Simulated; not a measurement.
# TiW (Cmmm): reference runs

How does TiW come out in PBEsol? The cell is run as given and disturbed.

All numbers are computed with an electronic-structure code; they aren't measurements. Logs are shortened: lines on timing, memory, paths and dates and some standing lists are left out, and cuts for length are marked.

### Step 1. Starting point

The structure is orthorhombic, space group Cmmm (No. 65). The conventional cell has a = 3.187 Å, b = 4.509 Å, c = 4.468 Å, α = 90.00°, β = 90.00°, γ = 90.00°. W (site symmetry mmm) has 4 Ti at 2.74 Å and 4 W at 2.76 Å as nearest neighbours. Around Ti (site symmetry mmm) lie 4 W at 2.74 Å and 4 Ti at 2.76 Å.

The cell comes from a database or a generator and needn't be the stable form of this composition.

### Step 2. Single point, PBEsol

input.yaml

```yaml
crystal:
  lattice:
    - [1.59372522, -2.2546343387, 0.0]
    - [1.59372522, 2.2546343387, 0.0]
    - [0.0, 0.0, 4.4681168022]
  atoms:
    - { symbol: W, position: [0.5, 0.5, 0.5] }
    - { symbol: Ti, position: [0.0, 0.0, 0.0] }
hamiltonian:
  xc: pbesol
  pseudopotentials: { kind: paw }
kpoints:
  mp_grid: { grid: [10, 10, 6] }
scf:
  occupations: { method: fermi_dirac, width: 0.05 }
output:
  forces: true
  stress: true
  eigenvalues: true
```

Potentials or basis: built-in PAW.

The run is started by

```sh
$ dft run input.yaml --threads 2 --pin off --max-ram 5632MiB --backend cpu --events-out ev --progress --plain --runs-dir out
```

The program printed:

```text
Warning: RAYON_NUM_THREADS=2 ignored (pool sized by the plan → 2); use --threads N
Engine: dft, x86_64-unknown-linux-gnu
Pseudopotentials: kind: paw
Pseudopotential: W, paw, valence charge 14, recommended cutoff 420 eV (normal), W.paw
Pseudopotential: Ti, paw, valence charge 12, recommended cutoff 420 eV (normal), Ti.paw
Functional definition: PBEsol
  exchange = pbesol_x
  correlation = pbesol_c
Crystal: 2 atoms, lattice volume = 32.110 Å³
Basis set: ecut = 420 eV, 633 PW (Γ), exchange–correlation on 40×40×60 points (8 copies of the dense FFT grid, shifted against one another)
Bands: 17, of which v1, the nominal top of the filled ones, is band 13 counted from 1 (12 counted from 0)
Symmetry: 8 space group operations
Space group: Cmmm (ITA 65), of the structure as read, at distance tolerance 3.2e-5 Å
k-points: 124 of 600
Non-local potential: W, projectors of the file, l = 0: 3, l = 1: 2, l = 2: 2, l = 3: 1
Non-local potential: Ti, projectors of the file, l = 0: 3, l = 1: 2, l = 2: 3, l = 3: 1
PAW form: soft (Blöchl's): semilocal exchange-correlation on the pseudo side does not see the compensation charge
PAW frozen core: W, regenerated for the run's functional, and the local potential with it (the file was generated under x = pbe(κ = 0.804, μ = 0.2195149727645171), c = pbe(β = 0.06672455060314922))
PAW frozen core: Ti, regenerated for the run's functional, and the local potential with it (the file was generated under x = pbe(κ = 0.804, μ = 0.2195149727645171), c = pbe(β = 0.06672455060314922))
PAW one-centre angular grid: W, 590 points (default); XC on 64 Gauss nodes
PAW one-centre angular grid: Ti, 590 points (default); XC on 64 Gauss nodes
Initial density: superposition of atomic densities (neutral atoms: chi_scale 0, normalization atom), corrected by the library's trained network
Initial wavefunctions: pseudopotential atomic-orbital guess
Functional: x = pbesol(κ = 0.804, μ = 0.12345679012345678), c = pbesol(β = 0.046)
SCF iter   1: F=—  HF=-12730.521539 eV  |F-HF|=—  |Δ(HF+E_count)|=         —  Δρ=1.38e-2  dr2=1.35e-1  ethr=1.77e-3  ⟨swp⟩=4.9  Hψ=8749  notcnv=0
preconditioner: auto → none  [metal: Δε(μ)=0.011 eV  Ē_g=4.415 eV  σ=0.050 eV  W_gap=0.05  n_scr=6 (ndim 8)  ℏωp=20.7 eV  f_vac=0.000  D(μ)=2.69/eV (n_scr^D=30)  sad-step TF]
SCF iter   2: F=—  HF=-12730.516397 eV  |F-HF|=—  |Δ(HF+E_count)|=   5.14e-3  Δρ=1.05e-2  dr2=8.75e-2  ethr=5.21e-4  ⟨swp⟩=1.0  Hψ=3103  notcnv=0
SCF iter   3: F=—  HF=-12730.508281 eV  |F-HF|=—  |Δ(HF+E_count)|=   8.12e-3  Δρ=1.28e-3  dr2=3.30e-4  ethr=3.37e-4  ⟨swp⟩=2.1  Hψ=2854  notcnv=0
SCF iter   4: F=—  HF=-12730.508207 eV  |F-HF|=—  |Δ(HF+E_count)|=   7.35e-5  Δρ=3.59e-4  dr2=4.25e-5  ethr=1.27e-6  ⟨swp⟩=2.0  Hψ=3392  notcnv=0
SCF iter   5: F=—  HF=-12730.508209 eV  |F-HF|=—  |Δ(HF+E_count)|=   1.65e-6  Δρ=1.36e-4  dr2=4.69e-6  ethr=1.64e-7  ⟨swp⟩=2.0  Hψ=3113  notcnv=0
SCF iter   6: F=—  HF=-12730.508207 eV  |F-HF|=—  |Δ(HF+E_count)|=   1.53e-6  Δρ=4.01e-5  dr2=4.16e-7  ethr=1.81e-8  ⟨swp⟩=2.3  Hψ=2894  notcnv=0
SCF iter   7: F=-12730.508207 eV  HF=-12730.508207 eV  |F-HF|=9.19e-9  |Δ(HF+E_count)|=   9.25e-8  Δρ=7.04e-6  dr2=1.28e-8  ethr=3.85e-10  ⟨swp⟩=5.1  Hψ=8373  notcnv=0
SCF 1 converged in 7 iterations: F = -12730.508207 eV  dr2 = 1.28e-8
SCF converged after 7 iterations
Free energy (F): -12730.508207 eV
Harris-Foulkes:  -12730.508207 eV  (|F-HF|=9.19e-9)
Internal energy: -12730.483686 eV  (E = F + TS)
E sigma→0 (E₀):  -12730.495946 eV
Entropy (-TS):   -0.024522 eV (-12.261 meV/atom)
Fermi energy:    17.790195 eV
--- Per-component energies (eV) ---
  E_band       = -236.432954
  E_kinetic    = 722.844281
  E_local      = -1391.730554  (includes V_loc(G=0)·N_el)
  E_nonlocal   = 13.073710
  E_hartree    = 538.661010
  E_xc         = -361.891894
  E_vxc        = -360.182839  (∫ρ·V_xc dr)
  E_paw        = -9458.681446  (= ΣΔE_a)
  E_vpaw       = -297.761924  (= ΣTr[D̂ρ^β])
  E_aug_tail   = 0.000052  (compensation charges beyond the density's cutoff)
  E_ewald      = -2793.120020
  E_core_change = 0.361176  (= ΣΔE_core)
  E_smearing   = -0.024522  (= −TS)
  E_closure    = 0.000000  (closes the sum)
  Σ components = -12730.508207   (vs F -12730.508207, Δ=0.00e0)
--- Forces (eV/Å), atoms counted from 1 ---
  atom   1  W     -0.00000000     0.00000000     0.00000000
  atom   2  Ti     0.00000000     0.00000000     0.00000000
  max |Σ_I F_I| component: 6.11e-30 eV/Å
--- Stress (GPa, compression-positive) ---
       -5.346889       0.000000       0.000000
        0.000000      -4.805467       0.000000
        0.000000       0.000000      -5.533158
  P = ⅓ Tr σ = -5.2285 GPa (-52.285 kbar)
--- Band table (eV; the first three rows and the last of 124) ---
  k-point 0: bands = ["-55.4575", "-38.2598", "-19.7877", "-19.3566", "-19.1610", "-14.5297", "-14.3645", "-14.2759", "10.1504", "13.7382", "15.7750", "18.1237", "18.2657", "18.4568", "19.3122", "20.7087", "20.7595"]
  k-point 1: bands = ["-55.4575", "-38.2602", "-19.7770", "-19.3556", "-19.1609", "-14.5492", "-14.3668", "-14.2759", "10.3995", "13.7872", "15.8452", "18.1923", "18.3357", "18.3782", "18.6866", "20.5825", "20.7344"]
  k-point 2: bands = ["-55.4574", "-38.2611", "-19.7553", "-19.3536", "-19.1609", "-14.5883", "-14.3716", "-14.2758", "11.0161", "13.8011", "16.0069", "17.3758", "18.0746", "18.3287", "19.1155", "20.2341", "20.5500"]
  k-point 123: bands = ["-55.3496", "-38.1092", "-20.1896", "-19.7778", "-19.5620", "-14.9937", "-14.6662", "-14.4634", "13.8647", "15.0069", "16.0179", "16.6124", "18.0168", "18.9596", "19.0055", "19.6896", "22.2265"]
```

Wall time 5.5 s (2 threads of AMD EPYC, shared host); peak memory 0.4 GiB.

What came out:

```
Free energy            : -12730.5082 eV
Pressure               : -5.2 GPa
Band gap on the k mesh : none (metal or under the smearing width)
```

Caveat: the PAW data sets come from PBE, with cores solved anew for the run's functional, which leaves a small shift of forces and pressure. Spin-orbit coupling is left out, which matters for the levels of W.

### Step 3. Single point, PBEsol (atoms moved at random, drawn with an rms of 0.05 Å)

input.yaml: that of step 2 with these lines changed.

```diff
@@ -6,4 +6,4 @@
   atoms:
-    - { symbol: W, position: [0.5, 0.5, 0.5] }
-    - { symbol: Ti, position: [0.0, 0.0, 0.0] }
+    - { symbol: W, position: [0.517849, 0.488973, 0.500861] }
+    - { symbol: Ti, position: [0.005986, 0.013621, -0.01461] }
 hamiltonian:
```

Potentials or basis: built-in PAW.

The run is started by

```sh
$ dft run input.yaml --threads 2 --pin off --max-ram 5632MiB --backend cpu --events-out ev --progress --plain --runs-dir out
```

It took 18 s on 2 threads of AMD EPYC, shared host; peak memory 0.52 GiB.

The run converged. Its results:

```yaml
Free_energy: -12730.4795 eV
Pressure: -4.7 GPa
Largest_force: 0.568 eV/Å
Band_gap_on_the_k_mesh: none (metal or under the smearing width)
```

Forces on the atoms (eV/Å):
```
W    0.125  0.251 -0.494
Ti  -0.125 -0.251  0.494
```

Stress tensor (GPa, compression positive):
```
-4.89 -0.08 -0.05
-0.08 -4.35 -0.22
-0.05 -0.22 -4.95
```

Levels at points of the mesh, in eV from the Fermi level:
| k point | band 9 | band 10 | band 11 | band 12 | band 13 | band 14 | band 15 | band 16 | band 17 |
| --- | --- | --- | --- | --- | --- | --- | --- | --- | --- |
| (0.00, 0.00, 0.00) | -7.65 | -4.07 | -2.03 | 0.32 | 0.44 | 0.66 | 1.56 | 2.90 | 2.93 |
| (0.00, 0.00, -0.50) | -6.36 | -4.10 | -1.72 | -0.94 | 0.13 | 0.51 | 2.17 | 2.29 | 2.53 |
| (0.00, -0.50, 0.00) | -4.00 | -2.38 | -1.87 | -1.37 | -0.62 | -0.05 | 2.38 | 2.98 | 3.39 |
| (0.00, -0.50, -0.50) | -4.48 | -4.02 | -1.94 | -0.95 | 1.34 | 1.45 | 2.85 | 2.98 | 3.49 |
| (-0.50, 0.00, 0.00) | -4.00 | -2.36 | -1.87 | -1.38 | -0.64 | -0.04 | 2.35 | 3.02 | 3.38 |
| (-0.50, 0.00, -0.50) | -4.48 | -4.02 | -1.94 | -0.95 | 1.34 | 1.45 | 2.84 | 2.98 | 3.48 |
| (-0.50, -0.50, 0.00) | -4.61 | -3.75 | -3.26 | -1.63 | 1.33 | 3.04 | 3.53 | 4.38 | 4.88 |
| (-0.50, -0.50, -0.50) | -3.95 | -2.83 | -1.77 | -1.18 | 0.14 | 1.14 | 1.33 | 1.94 | 4.43 |

Caveat: the PAW data sets come from PBE, with cores solved anew for the run's functional, which leaves a small shift of forces and pressure.
